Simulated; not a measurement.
# LaSiRu: frozen-core PAW against all-electron methods

```yaml
crystal:
  lattice:
    - [4.21100, 0.00000, 0.00000]
    - [0.00000, 4.21100, 0.00000]
    - [0.00000, 0.00000, 7.07800]
  atoms:
    - { symbol: La, position: [0.50000, 0.00000, 0.67900] }
    - { symbol: La, position: [0.00000, 0.50000, 0.32100] }
    - { symbol: Si, position: [0.50000, 0.00000, 0.17500] }
    - { symbol: Si, position: [0.00000, 0.50000, 0.82500] }
    - { symbol: Ru, position: [0.00000, 0.00000, 0.00000] }
    - { symbol: Ru, position: [0.50000, 0.50000, 0.00000] }
```

Atom numbers follow the list: La1, La2, Si3, Si4, Ru5, Ru6.

The cell is COD entry 1536459, as deposited and not checked against the literature; nothing was relaxed.

No spin–orbit coupling, which matters for the heavy atoms here.

All numbers are computed: DFT, PBE, PAW with the program's default frozen-core files, scalar-relativistic; DFT, PBE, all-electron PAW with datasets made for the crystal, scalar-relativistic; DFT, PBE, all-electron LAPW, scalar-relativistic.

For PAW: a Γ-centred 8×8×5 k mesh, Fermi–Dirac smearing of 0.08 eV, cutoff 420 eV, no spin polarisation. The crystal-made all-electron datasets (AE datasets) take a cutoff of 260 eV at this cell. LAPW targets a basis error of 1 meV/atom. The runs share mesh, smearing and spin set-up. Plane-wave (PAW) pressures include the program's estimate of the Pulay term.

Stress and pressure are positive in compression.

Levels count from the Fermi level.

| quantity | PAW | AE datasets | LAPW |
| --- | --- | --- | --- |
| pressure (GPa) | 1.91 | 1.92 | 1.92 |
| stress xx (GPa) | 2.59 | 2.60 | 2.60 |
| stress zz (GPa) | 0.55 | 0.56 | 0.56 |
| force on La1, z (eV/Å) | 0.042 | 0.044 | 0.044 |
| force on Si3, z (eV/Å) | -0.401 | -0.401 | -0.402 |
| highest filled level at Γ (eV) | -0.095 | -0.094 | -0.094 |
| lowest empty level at Γ (eV) | 0.388 | 0.388 | 0.388 |
| highest filled level at R (eV) | -1.112 | -1.112 | -1.112 |
| lowest empty level at R (eV) | 0.405 | 0.406 | 0.406 |
| highest filled level at Z (eV) | -0.089 | -0.088 | -0.088 |
| lowest empty level at Z (eV) | 1.286 | 1.287 | 1.287 |

PAW's pressure differs from the LAPW value by about 0.01 GPa or less.

Cost: 3 timed runs behind this (inputs of 6 atoms) took 54 s to 2.4 min of wall time each, on 2 threads (processor not recorded). Launch command: `dft run input.yaml --threads 2 --pin off --max-ram 6144MiB --backend cpu --events-out ev --progress --plain --runs-dir out`. The program was a development build.
